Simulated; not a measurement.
Runs of the program on BaLiF3. Symmetry: Pm-3m, No. 221, cubic system. Conventional cell: a = 3.989 Å, b = 3.989 Å, c = 3.989 Å, α = 90.00°, β = 90.00°, γ = 90.00°. Around Ba (site symmetry m-3m) lie 12 F at 2.82 Å. F (site symmetry 4/mmm) has 2 Li at 1.99 Å as nearest neighbours. Around Li (site symmetry m-3m) lie 6 F at 1.99 Å. The cell comes from a database or a generator and needn't be the stable form of this composition.

```tsv
task	level	cutoff (eV)	basis error allowed	gap on the mesh (eV)	pressure (GPa)
band structure	PBEsol	259	0.002 eV/atom	6.58	-1.7
band structure	r2SCAN	259	0.002 eV/atom	7.39	-0.4
band structure	LDA	258	0.002 eV/atom	(a)	-5.9
single point	PBEsol	284	0.001 eV/atom	6.58	-1.7
```

Alike in all rows: potentials or basis all-electron LAPW, scalar-relativistic; no spin polarisation; cell as given; k mesh 7 × 7 × 7; smearing fermi-dirac 0.05 eV.

Q: Estimate the missing entries.

A: (a) 6.56.

Caveats: spin-orbit coupling is left out, which moves the levels of the heavy elements; an odd mesh through Γ misses points on the zone boundary, where band edges often lie (some runs).

A k mesh can miss the band edges, and the runs leave out spin-orbit coupling on Ba.

Wall-clock times with 5 atoms in the input: PBEsol single point, 2.8 s; LDA band structure, 4.8 s; PBEsol band structure, 5 s; r2SCAN band structure, 6.1 s. They ran on 4 threads of Arm Neoverse V1 or Intel Xeon Platinum 8488C (Sapphire Rapids). Each time covers all that its run computed. The hosts were shared, so the times are rough. The program was a development build.
